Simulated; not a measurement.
Here is a calculation.

File input.yaml:

```yaml
crystal:
  lattice:
    - [2.671606, 0.0, 0.0]
    - [0.0, 2.671606, 0.0]
    - [0.0, 0.0, 2.131882]
  atoms:
    - { symbol: O, position: [0.5, 0.5, 0.5] }
    - { symbol: Li, position: [0.0, 0.0, 0.0] }
kpoints:
  mp_grid: { grid: [10, 10, 12] }
scf:
  occupations: { method: fermi_dirac, width: 0.05 }
hamiltonian:
  xc: pbe
  pseudopotentials: { kind: all_electron, lapw: { basis_error: 0.001 } }
output:
  forces: true
  stress: true
  eigenvalues: true
  populations: true
```

Potentials or basis: all-electron LAPW, scalar-relativistic.

Launch:

```bash
$ dft run input.yaml --threads 1 --pin off --max-ram 3072MiB --backend cpu --events-out ev --progress --plain --runs-dir out
```

(1) Estimate the Loewdin charges.

(2) Predict the band gap on the k mesh.

(3) Estimate the pressure.

Results:

(1) O -0.69; Li +0.75 e.

(2) none (metal or under the smearing width).

(3) -1.5 GPa.

Caveat: an odd number of electrons without spin polarisation forces a metal; a magnetic or distorted state may lie lower.

The PBE single point behind this (2 atoms in its input) took 4.4 s of wall time on one thread of AMD EPYC 9R45 (Zen 5), with a peak memory of 0.34 GiB. The host was shared, and the program was a development build.
